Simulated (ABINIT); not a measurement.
# SrNbO3 (Pm-3m) in ABINIT: further runs

Aim: see how the results for SrNbO3 move with the level of theory and the settings. Levels: r2SCAN, PBEsol. Tasks: equation of state, band structure.

Everything below comes from runs of ABINIT 10.8.3 (patched build). Logs are shortened: lines on timing, memory, paths and dates and some standing lists are left out, and cuts for length are marked. The log counts tension as positive stress, the text compression.

## (1) Starting point

Symmetry: Pm-3m, No. 221, cubic system. Conventional cell: a = 4.070 Å, b = 4.070 Å, c = 4.070 Å, α = 90.00°, β = 90.00°, γ = 90.00°. Nb (site symmetry m-3m) has 6 O at 2.03 Å as nearest neighbours. Around Sr (site symmetry m-3m) lie 12 O at 2.88 Å. O (site symmetry 4/mmm) has 2 Nb at 2.03 Å as nearest neighbours.

The cell comes from a database or a generator and needn't be the stable form of this composition.

## (2) Equation of state, r2SCAN

Input file run.abi:

```
ndtset 7
scalecart1 3*0.9795861087
scalecart2 3*0.9864848297
scalecart3 3*0.9932883884
scalecart4 3*1.0000000000
scalecart5 3*1.0066227096
scalecart6 3*1.0131594038
scalecart7 3*1.0196128224

pp_dirpath "./"
pseudos "Nb.GGA_PBE-JTH.xml, Sr.GGA_PBE-JTH.xml, O.GGA_PBE-JTH.xml"

acell 3*1.0
rprim
     7.6905990524     0.0000000000     0.0000000000
     0.0000000000     7.6905990524     0.0000000000
     0.0000000000     0.0000000000     7.6905990524
ntypat 3
znucl 41 38 8
natom 5
typat 1 2 3 3 3
xred
     0.0000000000     0.0000000000     0.0000000000
     0.5000000000     0.5000000000     0.5000000000
     0.5000000000     0.0000000000     0.0000000000
     0.0000000000     0.0000000000     0.5000000000
     0.0000000000     0.5000000000     0.0000000000

ecut 28.0
pawecutdg 50.0

kptopt 1
ngkpt 7 7 7
nshiftk 1
shiftk 0.0 0.0 0.0

ixc -497498
usekden 1
pawxcdev 0

nband 25
occopt 3
tsmear 0.00183747

nstep 100
tolvrs 1.0e-7

iomode 3
prtwf 0
prtden 0
prteig 0
prtebands 0
```

Potentials or basis: JTH PAW PBE v2.0.

The run is started by

```sh
mpirun --bind-to none -np 4 abinit run.abi > log 2>&1
```

run.abo:

```text
.Version 10.8.3 of ABINIT
 DATASET    1 : space group Pm -3 m (#221); Bravais cP (primitive cubic)
================================================================================
 Values of the parameters that define the memory need for DATASET  1.
     intxc =       0    ionmov =       0      iscf =      17    lmnmax =      18
     lnmax =       6     mgfft =      36  mpssoang =       3    mqgrid =    3001
     natom =       5  nloc_mem =       2    nspden =       1   nspinor =       1
    nsppol =       1      nsym =      48    n1xccc =       1    ntypat =       3
    occopt =       3   xclevel =       2
       mpw =        3049          nfft =       46656          nkpt =          20
Pmy_natom=         2
 PAW method is used; the additional fine FFT grid is defined by:
   mgfftf=        48    nfftf =    110592
================================================================================
================================================================================
[... 77 lines left out ...]
================================================================================
 Values of the parameters that define the memory need for DATASET  7.
     intxc =       0    ionmov =       0      iscf =      17    lmnmax =      18
     lnmax =       6     mgfft =      40  mpssoang =       3    mqgrid =    3001
     natom =       5  nloc_mem =       2    nspden =       1   nspinor =       1
    nsppol =       1      nsym =      48    n1xccc =       1    ntypat =       3
    occopt =       3   xclevel =       2
       mpw =        3430          nfft =       64000          nkpt =          20
Pmy_natom=         2
 PAW method is used; the additional fine FFT grid is defined by:
   mgfftf=        50    nfftf =    125000
================================================================================
================================================================================

--------------------------------------------------------------------------------
------------- Echo of variables that govern the present computation ------------
--------------------------------------------------------------------------------
 -outvars: echo values of preprocessed input variables --------
            acell      1.0000000000E+00  1.0000000000E+00  1.0000000000E+00 Bohr
              amu      9.29063800E+01  8.76200000E+01  1.59994000E+01
             ecut      2.80000000E+01 Hartree
              ixc     -497498
           jdtset        1    2    3    4    5    6    7
         kptrlatt        7    0    0      0    7    0      0    0    7
          kptrlen1     5.27352280E+01
          kptrlen2     5.31066151E+01
          kptrlen3     5.34728792E+01
          kptrlen4     5.38341934E+01
          kptrlen5     5.41907216E+01
          kptrlen6     5.45426193E+01
          kptrlen7     5.48900338E+01
            natom           5
            nband          25
           ndtset           7
            ngfft1         36      36      36
            ngfft2         40      40      40
[... 196 lines left out ...]

   2.16294455E+03                                ecore*ucvol(ha*bohr**3)
--------------------------------------------------------------------------------

================================================================================

--- !BeginCycle
iteration_state: {dtset: 1, }
solver: {iscf: 17, nstep: 100, nline: 4, wfoptalg: 10, }
tolerances: {tolvrs: 1.00E-07, }
...
[... 197 lines left out ...]
 getcut: wavevector=  0.0000  0.0000  0.0000  ngfft=  40  40  40
         ecut(hartree)=     28.000   => boxcut(ratio)=   2.21343

 getcut : COMMENT -
  Note that boxcut > 2.2 ; recall that boxcut=Gcut(box)/Gcut(sphere) = 2
  is sufficient for exact treatment of convolution.
  Such a large boxcut is a waste : you could raise ecut
  e.g. ecut=   34.294824 Hartrees makes boxcut=2

 Fine grid specifications (used for densities):

 getcut: wavevector=  0.0000  0.0000  0.0000  ngfft=  50  50  50
         ecut(hartree)=     50.000   => boxcut(ratio)=   2.07047
--------------------------------------------------------------------------------
[... 1250 lines left out ...]
-Cartesian components of stress tensor (GPa)         [Pressure= -1.3760E+01 GPa]
- sigma(1 1)=  1.37603597E+01  sigma(3 2)=  0.00000000E+00
- sigma(2 2)=  1.37603597E+01  sigma(3 1)=  0.00000000E+00
- sigma(3 3)=  1.37603597E+01  sigma(2 1)=  0.00000000E+00

== END DATASET(S) ==============================================================
================================================================================

 -outvars: echo values of variables after computation  --------
            acell      1.0000000000E+00  1.0000000000E+00  1.0000000000E+00 Bohr
           etotal1    -1.1044219731E+02
           etotal2    -1.1044378407E+02
           etotal3    -1.1044403305E+02
           etotal4    -1.1044311687E+02
           etotal5    -1.1044115106E+02
           etotal6    -1.1043825199E+02
           etotal7    -1.1043451960E+02
            fcart1    -0.0000000000E+00 -0.0000000000E+00 -0.0000000000E+00
                      -0.0000000000E+00 -0.0000000000E+00 -0.0000000000E+00
                      -0.0000000000E+00 -0.0000000000E+00 -0.0000000000E+00
                      -0.0000000000E+00 -0.0000000000E+00 -0.0000000000E+00
                      -0.0000000000E+00 -0.0000000000E+00 -0.0000000000E+00
            fcart2    -0.0000000000E+00 -0.0000000000E+00 -0.0000000000E+00
                      -0.0000000000E+00 -0.0000000000E+00 -0.0000000000E+00
                      -0.0000000000E+00 -0.0000000000E+00 -0.0000000000E+00
                      -0.0000000000E+00 -0.0000000000E+00 -0.0000000000E+00
                      -0.0000000000E+00 -0.0000000000E+00 -0.0000000000E+00
[... 80 lines left out ...]
           xangst5     0.0000000000E+00  0.0000000000E+00  0.0000000000E+00
                       2.0483210637E+00  2.0483210637E+00  2.0483210637E+00
                       2.0483210637E+00  0.0000000000E+00  0.0000000000E+00
                       0.0000000000E+00  0.0000000000E+00  2.0483210637E+00
                       0.0000000000E+00  2.0483210637E+00  0.0000000000E+00
           xangst6     0.0000000000E+00  0.0000000000E+00  0.0000000000E+00
                       2.0616222224E+00  2.0616222224E+00  2.0616222224E+00
                       2.0616222224E+00  0.0000000000E+00  0.0000000000E+00
                       0.0000000000E+00  0.0000000000E+00  2.0616222224E+00
                       0.0000000000E+00  2.0616222224E+00  0.0000000000E+00
           xangst7     0.0000000000E+00  0.0000000000E+00  0.0000000000E+00
                       2.0747539282E+00  2.0747539282E+00  2.0747539282E+00
                       2.0747539282E+00  0.0000000000E+00  0.0000000000E+00
                       0.0000000000E+00  0.0000000000E+00  2.0747539282E+00
                       0.0000000000E+00  2.0747539282E+00  0.0000000000E+00
             xred      0.0000000000E+00  0.0000000000E+00  0.0000000000E+00
                       5.0000000000E-01  5.0000000000E-01  5.0000000000E-01
                       5.0000000000E-01  0.0000000000E+00  0.0000000000E+00
                       0.0000000000E+00  0.0000000000E+00  5.0000000000E-01
                       0.0000000000E+00  5.0000000000E-01  0.0000000000E+00
 Calculation completed.
```

Wall time 5.7 min (4 MPI ranks of Arm Neoverse V2, shared host); peak memory 0.76 GiB.

Results:

* Equilibrium volume: 13.13 Å³/atom
* Bulk modulus: 192 GPa
* Pressure derivative of the bulk modulus: 4.7

Energy against volume, from the lowest point:
| volume (Å³/atom) | energy (meV/atom) |
| --- | --- |
| 12.672 | 9.99 |
| 12.942 | 1.36 |
| 13.211 | 0.00 |
| 13.481 | 4.99 |
| 13.750 | 15.68 |
| 14.020 | 31.46 |
| 14.290 | 51.77 |

Caveat: pressures at fixed basis lie under the slope of the energies; the PAW data sets were made with another functional, which shifts forces and pressure a little.

## (3) Band structure, PBEsol

Input file run.abi:

```
# Datasets: ground state, then fixed potential
ndtset 2

# Pseudopotentials
pp_dirpath "./"
pseudos "Nb.upf, Sr.upf, O.upf"

# Structure
acell 4.0696897567 4.0696897567 4.0696897567 Angstrom
rprim
     1.0000000000     0.0000000000     0.0000000000
     0.0000000000     1.0000000000     0.0000000000
     0.0000000000     0.0000000000     1.0000000000
ntypat 3
znucl 41 38 8
natom 5
typat 1 2 3 3 3
xred
     0.0000000000     0.0000000000     0.0000000000
     0.5000000000     0.5000000000     0.5000000000
     0.5000000000     0.0000000000     0.0000000000
     0.0000000000     0.0000000000     0.5000000000
     0.0000000000     0.5000000000     0.0000000000

# Plane-wave basis
ecut 1142.878222 eV

# Exchange and correlation
ixc -116133

# Bands and occupations
occopt 3
tsmear 0.00183747

# SCF cycle
nstep 100

# Output
iomode 3
prtwf 0
prteig 0
prtebands 0
prtden1 1

# Dataset 1
kptopt1 1
ngkpt1 7 7 7
nshiftk1 1
shiftk1 0.0 0.0 0.0
nband1 25
tolvrs1 1.0e-10

# Dataset 2: bands along G-X-M-G-R-X
iscf2 -2
getden2 1
nband2 31
nbdbuf2 4
tolwfr2 1.0e-11
kptopt2 -5
ndivsm2 5
prteig2 1
kptbounds2
     0.0000000000     0.0000000000     0.0000000000
     0.0000000000     0.5000000000     0.0000000000
     0.5000000000     0.5000000000     0.0000000000
     0.0000000000     0.0000000000     0.0000000000
     0.5000000000     0.5000000000     0.5000000000
     0.0000000000     0.5000000000     0.0000000000
```

Potentials or basis: PseudoDojo NC SR PBEsol v0.4.1 standard.

The run is started by

```sh
abinit run.abi > log 2>&1
```

run.abo:

```text
.Version 10.8.3 of ABINIT
 DATASET    1 : space group Pm -3 m (#221); Bravais cP (primitive cubic)
================================================================================
 Values of the parameters that define the memory need for DATASET  1.
     intxc =       0    ionmov =       0      iscf =       7    lmnmax =       6
     lnmax =       6     mgfft =      48  mpssoang =       3    mqgrid =    3001
     natom =       5  nloc_mem =       1    nspden =       1   nspinor =       1
    nsppol =       1      nsym =      48    n1xccc =    2501    ntypat =       3
    occopt =       3   xclevel =       2
       mpw =        5936          nfft =      110592          nkpt =          20
================================================================================
================================================================================

 DATASET    2 : space group Pm -3 m (#221); Bravais cP (primitive cubic)
================================================================================
 Values of the parameters that define the memory need for DATASET  2.
     intxc =       0    ionmov =       0      iscf =      -2    lmnmax =       6
     lnmax =       6     mgfft =      48  mpssoang =       3    mqgrid =    3001
     natom =       5  nloc_mem =       1    nspden =       1   nspinor =       1
    nsppol =       1      nsym =      48    n1xccc =    2501    ntypat =       3
    occopt =       3   xclevel =       2
       mpw =        5944          nfft =      110592          nkpt =          34
================================================================================
================================================================================

--------------------------------------------------------------------------------
------------- Echo of variables that govern the present computation ------------
--------------------------------------------------------------------------------
 -outvars: echo values of preprocessed input variables --------
            acell      7.6905990576E+00  7.6905990576E+00  7.6905990576E+00 Bohr
[... 717 lines left out ...]
  -1.70252   -0.95833   -0.82878   -0.82828   -0.82828   -0.36881   -0.34875   -0.34753
  -0.29615   -0.29615   -0.29436    0.16330    0.16839    0.16839    0.20403    0.20403
   0.20613    0.21954    0.23013    0.23013    0.33507    0.34412    0.34412    0.44063
   0.44663    0.44689    0.48102    0.49484    0.55461    0.55957    0.55957
 kpt#   3, nband= 31, wtk=  1.00000, kpt=  0.0000  0.2000  0.0000 (reduced coord)
  -1.70250   -0.95825   -0.83002   -0.82823   -0.82823   -0.37040   -0.34850   -0.34176
  -0.29593   -0.29593   -0.28987    0.14549    0.16658    0.16658    0.19265    0.19265
   0.19580    0.19954    0.22748    0.22748    0.33745    0.36789    0.36789    0.45733
   0.46156    0.46515    0.48132    0.52681    0.54699    0.56419    0.56419
 kpt#   4, nband= 31, wtk=  1.00000, kpt=  0.0000  0.3000  0.0000 (reduced coord)
  -1.70248   -0.95814   -0.83154   -0.82818   -0.82818   -0.37368   -0.34819   -0.33205
[... 139 lines left out ...]
  -1.70242   -0.95783   -0.83321   -0.82908   -0.82906   -0.36898   -0.34273   -0.32560
  -0.29680   -0.28849   -0.28245    0.08730    0.12558    0.14115    0.15247    0.16263
   0.19333    0.20076    0.20946    0.21046    0.37477    0.43012    0.43129    0.51385
   0.51612    0.51847    0.53905    0.54777    0.55582    0.59340    0.62932
 kpt#  33, nband= 31, wtk=  1.00000, kpt=  0.0714  0.5000  0.0714 (reduced coord)
  -1.70244   -0.95797   -0.83321   -0.82837   -0.82836   -0.37540   -0.34651   -0.32155
  -0.29574   -0.29287   -0.28062    0.08745    0.14332    0.15411    0.16378    0.16801
   0.18353    0.19461    0.21498    0.21819    0.35332    0.42785    0.42818    0.49163
   0.50350    0.50589    0.53246    0.54192    0.56527    0.57557    0.62318
 kpt#  34, nband= 31, wtk=  1.00000, kpt=  0.0000  0.5000  0.0000 (reduced coord)
  -1.70245   -0.95802   -0.83321   -0.82812   -0.82812   -0.37763   -0.34784   -0.31929
  -0.29536   -0.29536   -0.28000    0.08752    0.16310    0.16310    0.16432    0.16829
   0.16829    0.18446    0.22390    0.22390    0.34428    0.42744    0.42744    0.48098
   0.49821    0.50214    0.52756    0.54273    0.56898    0.56898    0.62113

== END DATASET(S) ==============================================================
================================================================================

 -outvars: echo values of variables after computation  --------
            acell      7.6905990576E+00  7.6905990576E+00  7.6905990576E+00 Bohr
           etotal1    -1.4619942562E+02
            fcart1    -0.0000000000E+00 -0.0000000000E+00 -0.0000000000E+00
                      -0.0000000000E+00 -0.0000000000E+00 -0.0000000000E+00
                      -0.0000000000E+00 -0.0000000000E+00 -0.0000000000E+00
                      -0.0000000000E+00 -0.0000000000E+00 -0.0000000000E+00
                      -0.0000000000E+00 -0.0000000000E+00 -0.0000000000E+00
           strten1     2.3878727886E-04  2.3878727886E-04  2.3878727886E-04
                       0.0000000000E+00  0.0000000000E+00  0.0000000000E+00
           xangst      0.0000000000E+00  0.0000000000E+00  0.0000000000E+00
                       2.0348448783E+00  2.0348448783E+00  2.0348448783E+00
                       2.0348448783E+00  0.0000000000E+00  0.0000000000E+00
                       0.0000000000E+00  0.0000000000E+00  2.0348448783E+00
                       0.0000000000E+00  2.0348448783E+00  0.0000000000E+00
             xred      0.0000000000E+00  0.0000000000E+00  0.0000000000E+00
                       5.0000000000E-01  5.0000000000E-01  5.0000000000E-01
                       5.0000000000E-01  0.0000000000E+00  0.0000000000E+00
                       0.0000000000E+00  0.0000000000E+00  5.0000000000E-01
                       0.0000000000E+00  5.0000000000E-01  0.0000000000E+00
 Calculation completed.
```

It took 3.7 min on 1 thread of Arm Neoverse V2, shared host; peak memory 0.17 GiB.

What came out:

- Free energy: -3978.2890 eV
- Pressure: -7.0 GPa
- Band gap on the k mesh: none (metal or under the smearing width)
- Valence electrons inside the program's atomic spheres: Nb 9.36; Sr 6.74; O 6.26

Levels at the corners of the path, in eV from the Fermi level:
| point | band 18 | band 19 | band 20 | band 21 | band 22 | band 23 |
| --- | --- | --- | --- | --- | --- | --- |
| Γ | -3.87 | -3.87 | -3.87 | -1.08 | -1.08 | -1.08 |
| X | -5.16 | -4.09 | -4.09 | -0.81 | 1.45 | 1.45 |
| M | -4.90 | -4.61 | -3.51 | 1.49 | 1.49 | 2.35 |
| Γ | -3.87 | -3.87 | -3.87 | -1.08 | -1.08 | -1.08 |
| R | -3.44 | -3.44 | -3.44 | 2.67 | 2.67 | 2.67 |
| X | -5.16 | -4.09 | -4.09 | -0.81 | 1.45 | 1.45 |

Caveat: an odd number of electrons without spin polarisation forces a metal; a magnetic or distorted state may lie lower.
